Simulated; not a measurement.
## LaI: frozen-core PAW against all-electron methods

```xyz
4
Lattice="3.9292 -0.0393 -0.0393 -1.9986 3.4224 -0.0144 -0.0971 -0.0971 9.7120" Properties=species:S:1:pos:R:3 pbc="T T T"
La    0.0000    0.0000    0.0000
La   -0.0486   -0.0486    4.8560
I    -0.0470    2.2442    2.4053
I     1.8804    1.0418    7.2530
```

Atom numbers follow the list: La1, La2, I3, I4.

The conventional cell has a = 3.896 Å, b = 3.930 Å, c = 9.713 Å, α = 88.86°, β = 88.43°, γ = 60.86°. La (atom 1) is surrounded by 6 I at 3.29 to 3.35 Å. Around La (atom 2) lie 6 I at 3.26 to 3.36 Å. Around I (atom 3) lie 6 La at 3.26 to 3.36 Å.

The geometry is COD entry 4343902, unchecked; take it as a test cell. The listed cell was then made from it by scaling, straining or moving an atom.

Spin–orbit coupling is left out, though it moves levels of the heavy atoms by tenths of an eV or more.

Levels of theory: DFT, PBEsol, PAW with the program's default frozen-core files, scalar-relativistic; DFT, PBEsol, all-electron LAPW, scalar-relativistic.

For PAW: a Γ-centred 8×8×3 k mesh, Fermi–Dirac smearing of 0.02 eV, cutoff 420 eV, no spin polarisation; the PAW files were made with PBE, and the program remakes their frozen cores for this functional. LAPW targets a basis error of 1 meV/atom. The runs share mesh, smearing and spin set-up. Plane-wave (PAW) pressures include the program's estimate of the Pulay term.

Stress and pressure are positive in compression.

The change that made this cell: equal xy, yz and zx engineering shear strains of -2 %.

PAW results:

| quantity | PAW |
| --- | --- |
| pressure (GPa) | -1.70 |
| stress xx (GPa) | -1.37 |
| stress zz (GPa) | -2.37 |
| stress yz (GPa) | 0.95 |
| stress xz (GPa) | 0.95 |
| stress xy (GPa) | 0.62 |
| force on I3, x (eV/Å) | -0.058 |

**Question.** What does all-electron LAPW give for the same quantities?

**Answer.** 
| quantity | LAPW |
| --- | --- |
| pressure (GPa) | -1.68 |
| stress xx (GPa) | -1.35 |
| stress zz (GPa) | -2.32 |
| stress yz (GPa) | 0.95 |
| stress xz (GPa) | 0.95 |
| stress xy (GPa) | 0.62 |
| force on I3, x (eV/Å) | -0.058 |

Cost: of two timed runs behind this (inputs of 4 atoms), the shorter took 39 s of wall time and the longer 2.1 min, on one thread of Arm Neoverse V2. Launch command: `dft run input.yaml --threads 1 --pin off --max-ram 4096MiB --backend cpu --events-out ev --progress --plain --runs-dir out`. The hosts were shared, and the program was a development build.
